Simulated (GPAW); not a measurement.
Something may be wrong with this GPAW 26.7.0 calculation of TiZn.

run.py

```python
from ase.calculators.mixing import SumCalculator
from ase.io import read, write
from ase.optimize import FIRE
from dftd3.ase import DFTD3
from gpaw import GPAW

atoms = read('TiZn.xyz')

calc = GPAW(mode='lcao',
            h=0.35,
            basis='dzp',
            xc='PBE',
            kpts={'size': (5, 5, 5), 'gamma': True},
            occupations={'name': 'fermi-dirac', 'width': 0.05},
            convergence={'density': 1e-05, 'energy': 1e-05},
            maxiter=50,
            txt='gpaw.txt')
atoms.calc = SumCalculator([calc, DFTD3(method='pbe', damping='d3zero')])
opt = FIRE(atoms, trajectory='relax.traj', logfile='-')
done = opt.run(fmax=0.05, steps=30)
calc.write('gs.gpw')
write('result.traj', atoms)
print('Converged:', done)
print('Cell:', atoms.cell.cellpar().round(4))
print('Volume:', round(atoms.get_volume(), 4))
print(atoms.get_scaled_positions().round(5))
```

TiZn.xyz

```xyz
2
Lattice="3.1237475700 0.0000000000 0.0000000000 0.0000000000 3.1237475700 0.0000000000 0.0000000000 0.0000000000 3.1237475700" Properties=species:S:1:pos:R:3 pbc="T T T"
Ti     2.1124441965      1.4867543720      1.7882126621
Zn     2.5731771585      0.0751194130      2.8974086929
```

Potentials or basis: GPAW PAW data sets (gpaw-data 1.2.1), lcao:dzp.

Launch:

```console
$ OMP_NUM_THREADS=1 python run.py
```

gpaw.txt:

```text
__  _  _
 | _ |_)|_||  |
 |__||  | ||/\| - 26.7.0

Input parameters:
  mode=LCAO(),
  basis={'default': 'dzp'},
  convergence={'density': 1e-05, 'energy': 1e-05},
  h=0.35,
  kpts=MonkhorstPack(size=(5, 5, 5), gamma=True),
  maxiter=50,
  occupations=Occupations(name='fermi-dirac', width=0.05),
  xc=XC(name='PBE')
   .-------.
  /|       |
 * |    Zn |
 | |   Ti  |
 | .-------.
 |/       /
 *-------*
[... 7 lines left out ...]
Unit cell  # Å
| periodic |        x |        y |        z |  lengths |    angles |
|----------|----------|----------|----------|----------|-----------|
|      yes | 3.123748 | 0.000000 | 0.000000 | 3.123748 | 90.000000 |
|      yes | 0.000000 | 3.123748 | 0.000000 | 3.123748 | 90.000000 |
|      yes | 0.000000 | 0.000000 | 3.123748 | 3.123748 | 90.000000 |

Number of symmetries: 1
Symmetry operations  # r_c * U_cc + t_c -> r_c
[... 387 lines left out ...]
  (s=0, k=15, n=11, [0.20, -0.40, 0.00]) -> (s=0, k=3, n=12, [0.00, 0.20, -0.40])
Direct/indirect transitions are different
Direct gap: 0.493 eV
Transition at: (s=0, k=12, n=11, [0.00, 0.40, 0.40])

Forces  # eV/Ang
|        x |        y |        z |
|----------|----------|----------|
| -6.44580 |  5.28791 | -9.61924 |  # Ti   0
|  6.36610 | -5.14289 |  9.83147 |  # Zn   1

   .-------.
  /|       |
 * |    Zn |
 | |   Ti  |
 | .-------.
 |/       /
 *-------*
[... 7 lines left out ...]
Unit cell  # Å
| periodic |        x |        y |        z |  lengths |    angles |
|----------|----------|----------|----------|----------|-----------|
|      yes | 3.123748 | 0.000000 | 0.000000 | 3.123748 | 90.000000 |
|      yes | 0.000000 | 3.123748 | 0.000000 | 3.123748 | 90.000000 |
|      yes | 0.000000 | 0.000000 | 3.123748 | 3.123748 | 90.000000 |

convergence criteria:
- Maximum integral of absolute [dens]ity change: 1e-05 electrons / valence electron
- Maximum [total energy] change in last 3 cyles: 1e-05 eV / valence electron
- Maximum integral of absolute [eigenst]ate change: 4e-08 eV^2 / valence electron
maximum number of iterations: 50

SCF iterations
|iter     | |      energy | eigst |  dens |
|---------|-|-------------|-------|-------|
|iter:   1| |   -3.629225 |      c|       |
|iter:   2| |   -3.591823 |      c| -1.72 |
|iter:   3| |   -3.520021 |      c| -1.78 |
|iter:   4| |   -3.503452 |      c| -2.02 |
|iter:   5| |   -3.501337 |      c| -2.41 |
|iter:   6| |   -3.501272 |      c| -2.90 |
|iter:   7| |   -3.501268c|      c| -3.32 |
|iter:   8| |   -3.501267c|      c| -4.15 |
|iter:   9| |   -3.501267c|      c| -4.65 |
```

Q: How did it end, and where is the flaw?

A: The run was cut off at its time limit. The input holds a flaw that was put in on purpose: grid spacing far too coarse (h = 0.35).

The PBE+D3 relaxation behind this (2 atoms in its input) was stopped at its time limit after 2.5 min of wall time on one thread of Arm Neoverse V2. The host was shared, so the time is rough.
